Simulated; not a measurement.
# TiH2: a two-dimensional strain map, part 3 of 3

This session takes TiH2 and sets out to map the energy over biaxial and axial strain.

DFT PBEsol, scalar-relativistic, plane waves, PAW. The steps go on from the part before.

## (25) Point p = -0.040, q = 0.040

The input, input.yaml:

```yaml
crystal:
  lattice:
    - [-1.53264, 1.53264, 2.21884]
    - [1.53264, -1.53264, 2.21884]
    - [1.53264, 1.53264, -2.21884]
  atoms:
    - { symbol: Ti, position: [0.0, 0.0, 0.0] }
    - { symbol: H, position: [0.75, 0.25, 0.5] }
    - { symbol: H, position: [0.25, 0.75, 0.5] }
basis:
  ecutwfc: 420
kpoints:
  mp_grid: { grid: [20, 20, 20] }
hamiltonian:
  xc: pbesol
scf:
  occupations: { method: gaussian, width: 0.15 }
output:
  forces: true
  stress: true
  eigenvalues: true
```

Run with:

```bash
$ dft run input.yaml --threads 1 --pin off --max-ram 2560MiB --backend cpu --events-out ev --progress --plain --runs-dir out
```

What it wrote (excerpt; [...] marks lines left out):

```text
Warning: RAYON_NUM_THREADS=1 ignored (pool sized by the plan → 1); use --threads N
[...]
Pseudopotentials: kind: paw
Pseudopotential: Ti, paw, valence charge 12, recommended cutoff 420 eV (normal), Ti.paw
Pseudopotential: H, paw, valence charge 1, recommended cutoff 420 eV (normal), H.paw
Functional definition: PBEsol
[...]
Crystal: 3 atoms, lattice volume = 20.848 Å³
[...]
  atom   2  H      0.00000000    -0.00000000     0.00000000
  atom   3  H      0.00000000     0.00000000     0.00000000
[...]
--- Stress (GPa, compression-positive) ---
        0.607139       0.000000       0.000000
        0.000000       0.607139       0.000000
        0.000000      -0.000000       1.026806
  P = ⅓ Tr σ = 0.7470 GPa (7.470 kbar)
--- Band table (eV; the first three rows and the last of 641) ---
  k-point 0: bands = ["-44.4910", "-20.6621", "-20.6476", "-20.6476", "1.7105", "12.0395", "12.1622", "12.1622", "13.1485", "13.9116", "14.1104"]
[...]
```

Wall time 9.8 s (1 thread of Arm Neoverse V1, shared host); peak memory 0.42 GiB.

## (26) Point p = 0.040, q = -0.040

Edit input.yaml of step 25 so:

```diff
@@ -2,5 +2,5 @@
   lattice:
-    - [-1.53264, 1.53264, 2.21884]
-    - [1.53264, -1.53264, 2.21884]
-    - [1.53264, 1.53264, -2.21884]
+    - [-1.66036, 1.66036, 2.04816]
+    - [1.66036, -1.66036, 2.04816]
+    - [1.66036, 1.66036, -2.04816]
   atoms:
```

Run with:

```bash
$ dft run input.yaml --threads 1 --pin off --max-ram 2560MiB --backend cpu --events-out ev --progress --plain --runs-dir out
```

What it wrote (excerpt; [...] marks lines left out):

```text
[...]
SCF converged after 6 iterations
Free energy (F): -2506.843079 eV
[...]
E sigma→0 (E₀):  -2506.838511 eV
Entropy (-TS):   -0.009137 eV (-3.046 meV/atom)
Fermi energy:    11.288254 eV
[...]
--- Forces (eV/Å), atoms counted from 1 ---
  atom   1  Ti    -0.00000000     0.00000000     0.00000000
  atom   2  H     -0.00000000     0.00000000     0.00000000
  atom   3  H      0.00000000     0.00000000     0.00000000
[...]
--- Stress (GPa, compression-positive) ---
      -12.821299       0.000000       0.000000
        0.000000     -12.821299       0.000000
        0.000000       0.000000      -6.837565
  P = ⅓ Tr σ = -10.8267 GPa (-108.267 kbar)
--- Band table (eV; the first three rows and the last of 641) ---
  k-point 0: bands = ["-45.7503", "-21.9545", "-21.9545", "-21.9367", "0.9691", "10.9082", "10.9082", "11.4969", "12.1433", "12.2205", "13.0090"]
[...]
```

Run time: 10 s. Hardware: 1 thread of Arm Neoverse V1, shared host; peak memory 0.42 GiB.

## (27) At p = 0.040, q = 0.040

Edit input.yaml of step 26 so:

```diff
@@ -2,5 +2,5 @@
   lattice:
-    - [-1.66036, 1.66036, 2.04816]
-    - [1.66036, -1.66036, 2.04816]
-    - [1.66036, 1.66036, -2.04816]
+    - [-1.66036, 1.66036, 2.21884]
+    - [1.66036, -1.66036, 2.21884]
+    - [1.66036, 1.66036, -2.21884]
   atoms:
@@ -21 +21,5 @@
   eigenvalues: true
+  write_density: true
+  write_potential: true
+  elf: true
+  volumetric_format: npy
```

Run with:

```bash
$ dft run input.yaml --threads 1 --pin off --max-ram 2560MiB --backend cpu --events-out ev --progress --plain --runs-dir out
```

What it wrote:

```text
Warning: RAYON_NUM_THREADS=1 ignored (pool sized by the plan → 1); use --threads N
Engine: dft, aarch64-unknown-linux-gnu
Pseudopotentials: kind: paw
Pseudopotential: Ti, paw, valence charge 12, recommended cutoff 420 eV (normal), Ti.paw
Pseudopotential: H, paw, valence charge 1, recommended cutoff 420 eV (normal), H.paw
Functional definition: PBEsol
  exchange = pbesol_x
  correlation = pbesol_c
Crystal: 3 atoms, lattice volume = 24.468 Å³
Basis set: ecut = 420 eV, 499 PW (Γ), exchange–correlation on 48×48×48 points (8 copies of the dense FFT grid, shifted against one another)
Bands: 11, of which v1, the nominal top of the filled ones, is band 7 counted from 1 (6 counted from 0)
Symmetry: 16 space group operations
Space group: I4/mmm (ITA 139), of the structure as read, at distance tolerance 2.9e-5 Å
k-points: 641 of 8000
Non-local potential: Ti, projectors of the file, l = 0: 3, l = 1: 2, l = 2: 3, l = 3: 1
Non-local potential: H, projectors of the file, l = 0: 2, l = 1: 1
PAW form: soft (Blöchl's): semilocal exchange-correlation on the pseudo side does not see the compensation charge
PAW frozen core: Ti, regenerated for the run's functional, and the local potential with it (the file was generated under x = pbe(κ = 0.804, μ = 0.2195149727645171), c = pbe(β = 0.06672455060314922))
PAW one-centre angular grid: Ti, 590 points (default); XC on 64 Gauss nodes
PAW one-centre angular grid: H, 110 points (default); XC on 64 Gauss nodes
Initial density: superposition of atomic densities (neutral atoms: chi_scale 0, normalization atom), corrected by the library's trained network
Initial wavefunctions: pseudopotential atomic-orbital guess
Functional: x = pbesol(κ = 0.804, μ = 0.12345679012345678), c = pbesol(β = 0.046)
SCF iter   1: F=—  HF=-2506.703924 eV  |F-HF|=—  |Δ(HF+E_count)|=         —  Δρ=9.52e-3  dr2=1.37e-2  ethr=1.77e-3  ⟨swp⟩=4.2  Hψ=36347  notcnv=0
preconditioner: auto → none  [metal: Δε(μ)=0.004 eV  Ē_g=6.258 eV  σ=0.150 eV  W_gap=0.01  n_scr=8 (ndim 8)  ℏωp=18.4 eV  f_vac=0.000  D(μ)=1.66/eV (n_scr^D=14)  sad-step TF]
SCF iter   2: F=—  HF=-2506.700378 eV  |F-HF|=—  |Δ(HF+E_count)|=   3.55e-3  Δρ=5.19e-3  dr2=4.48e-3  ethr=9.77e-5  ⟨swp⟩=1.0  Hψ=12179  notcnv=0
SCF iter   3: F=—  HF=-2506.699115 eV  |F-HF|=—  |Δ(HF+E_count)|=   1.26e-3  Δρ=1.65e-3  dr2=6.83e-4  ethr=3.20e-5  ⟨swp⟩=2.0  Hψ=8234  notcnv=0
SCF iter   4: F=—  HF=-2506.698913 eV  |F-HF|=—  |Δ(HF+E_count)|=   2.02e-4  Δρ=3.65e-4  dr2=2.30e-5  ethr=4.88e-6  ⟨swp⟩=2.9  Hψ=11825  notcnv=0
SCF iter   5: F=—  HF=-2506.698908 eV  |F-HF|=—  |Δ(HF+E_count)|=   5.84e-6  Δρ=5.80e-5  dr2=4.30e-7  ethr=1.64e-7  ⟨swp⟩=2.5  Hψ=11202  notcnv=0
SCF iter   6: F=-2506.698908 eV  HF=-2506.698908 eV  |F-HF|=5.12e-9  |Δ(HF+E_count)|=   1.68e-7  Δρ=7.54e-6  dr2=9.98e-9  ethr=7.14e-10  ⟨swp⟩=8.3  Hψ=43793  notcnv=0
SCF 1 converged in 6 iterations: F = -2506.698908 eV  dr2 = 9.98e-9
SCF converged after 6 iterations
Free energy (F): -2506.698908 eV
Harris-Foulkes:  -2506.698908 eV  (|F-HF|=5.12e-9)
Internal energy: -2506.679987 eV  (E = F + TS)
E sigma→0 (E₀):  -2506.689447 eV
Entropy (-TS):   -0.018921 eV (-6.307 meV/atom)
Fermi energy:    10.221224 eV
--- Per-component energies (eV) ---
  E_band       = -196.737458
  E_kinetic    = 297.177796
  E_local      = -947.498155  (includes V_loc(G=0)·N_el)
  E_nonlocal   = 11.678896
  E_hartree    = 378.744811
  E_xc         = -114.392592
  E_vxc        = -144.606942  (∫ρ·V_xc dr)
  E_paw        = -1023.023973  (= ΣΔE_a)
  E_vpaw       = -170.973078  (= ΣTr[D̂ρ^β])
  E_aug_tail   = -0.002213  (compensation charges beyond the density's cutoff)
  E_ewald      = -1109.503941
  E_core_change = 0.139384  (= ΣΔE_core)
  E_smearing   = -0.018921  (= −TS)
  E_closure    = 0.000000  (closes the sum)
  Σ components = -2506.698908   (vs F -2506.698908, Δ=0.00e0)
--- Forces (eV/Å), atoms counted from 1 ---
  atom   1  Ti    -0.00000000     0.00000000     0.00000000
  atom   2  H      0.00000000     0.00000000     0.00000000
  atom   3  H      0.00000000    -0.00000000     0.00000000
  max |Σ_I F_I| component: 1.08e-19 eV/Å
--- Stress (GPa, compression-positive) ---
      -17.851954       0.000000       0.000000
        0.000000     -17.851954       0.000000
        0.000000       0.000000     -16.735741
  P = ⅓ Tr σ = -17.4799 GPa (-174.799 kbar)
--- Band table (eV; the first three rows and the last of 641) ---
  k-point 0: bands = ["-46.9443", "-23.1770", "-23.1770", "-23.1640", "0.3448", "9.9119", "9.9119", "10.1505", "10.7830", "11.3200", "11.6596"]
  k-point 1: bands = ["-46.9433", "-23.1835", "-23.1787", "-23.1663", "0.4163", "9.3248", "9.9501", "10.1793", "11.2838", "11.4121", "11.6521"]
  k-point 2: bands = ["-46.9403", "-23.2023", "-23.1834", "-23.1730", "0.6289", "8.5051", "10.0643", "10.2663", "11.1439", "11.6602", "12.3547"]
  k-point 640: bands = ["-46.8950", "-23.4161", "-23.2803", "-23.2803", "4.5779", "5.6644", "7.6568", "12.2490", "12.2756", "12.2756", "16.6001"]
```

Wall time 14 s (1 thread of Arm Neoverse V1, shared host); peak memory 0.43 GiB.

The maps below are laid out on this run's own conventional cell (a, b, c = 3.321, 3.321, 4.438 Å).

Density in a lattice plane of the grid's cell (edges 3.32 and 4.44 Å, at 0.000 of the third edge), which holds Ti and H.

Values in e/Å³, 12 rows by 8 columns:
```
 7.74  4.30  0.62  0.25  0.27  0.25  0.62  4.31
 1.58  0.79  0.31  0.45  0.76  0.45  0.31  0.79
 0.21  0.19  0.25  0.68  1.79  0.68  0.25  0.19
 0.11  0.12  0.19  0.43  0.76  0.42  0.19  0.12
 0.08  0.09  0.13  0.21  0.27  0.21  0.13  0.09
 0.08  0.09  0.11  0.15  0.18  0.15  0.11  0.09
 0.08  0.09  0.13  0.21  0.27  0.21  0.13  0.09
 0.11  0.12  0.19  0.42  0.76  0.43  0.19  0.12
 0.21  0.19  0.25  0.68  1.79  0.68  0.25  0.19
 1.58  0.79  0.31  0.45  0.76  0.45  0.31  0.79
 7.74  4.31  0.62  0.25  0.27  0.25  0.62  4.30
10.14  6.88  1.00  0.20  0.18  0.20  1.00  6.88
```
Columns run along the first of these edges and rows up along the second, over one cell in 8 and 12 even steps from the bottom left corner. Atoms in the plane (fractional): Ti at (0.00, 0.00), H at (0.50, 0.75), H at (0.50, 0.25).

ELF in the same plane.

Ten even steps from ' ' (0.00) to '@' (1.00):
```
..::++**==..  ..--==--..  ..==**++::
++++**++::....==**##**==....::++**++
++++==::....==%%@@@@@@%%==....::==++
--::......--##@@@@@@@@@@##--......::
      ..::**@@@@@@@@@@@@@@**::..    
......::--**%%@@@@@@@@@@%%**--::....
....::::--++##%%@@@@@@%%##++--::::..
::::::::--==++**######**++==--::::::
::::::::::::------==------::::::::::
::::::::::::::::::::::::::::::::::::
::::::::::::------==------::::::::::
::::::::--==++**######**++==--::::::
....::::--++##%%@@@@@@%%##++--::::..
......::--**%%@@@@@@@@@@%%**--::....
      ..::**@@@@@@@@@@@@@@**::..    
--::......--##@@@@@@@@@@##--......::
++++==::....==%%@@@@@@%%==....::==++
++++**++::....==**##**==....::++**++
..::++**==..  ..--==--..  ..==**++::
    ==**==..  ..::::::..  ..==**==  
```
Columns run along the first of these edges and rows up along the second, over one cell in 18 and 20 even steps from the bottom left corner. Atoms in the plane (fractional): Ti at (0.00, 0.00), H at (0.50, 0.75), H at (0.50, 0.25).

Both are smooth fields of the valence electrons: close to the nuclei they are not physical.

Outside the cores ELF peaks at 1.00 at H.

## (28) All points together

Energy above the undisturbed cell in meV/atom; points alike by symmetry are filled in, and a dash was not computed:

```
 p \ q  -0.080  -0.040  0.000  0.040  0.080
-0.080   164.0   102.7   55.6   22.8    5.4
-0.040    49.4    19.4    2.5   -4.2   -0.7
 0.000     3.8    -4.7    0.0   14.3   36.0
 0.040    13.7    20.4   39.6   68.5  104.4
 0.080    67.6    85.0  113.9  152.2  197.7
```

Pressure in GPa:

```
 p \ q  -0.080  -0.040  0.000  0.040  0.080
-0.080    48.5    36.0   25.2   15.9    8.1
-0.040    23.8    14.9    7.3    0.7   -4.9
 0.000     6.1    -0.2   -5.5  -10.0  -13.9
 0.040    -6.4   -10.8  -14.5  -17.5  -20.0
 0.080   -15.1   -18.2  -20.6  -22.5  -24.1
```

## (29) Summary of results

This closing draws on all 3 parts.

| quantity | value |
| --- | --- |
| highest point | 197.7 meV/atom at (p, q) = (0.080, 0.080) |
| lowest point away from the origin | -4.7 meV/atom at (0.000, -0.040) |

In words: Of the points run, the lowest is (0.000, -0.040), 4.7 meV/atom below the undisturbed cell, which was taken as given and not relaxed at this level. At |p| = |q| = 0.080, points where p and q have the same sign cost 180.8 meV/atom on average, those of opposite sign 36.5: stretching in the plane is cheaper with a contraction along z.
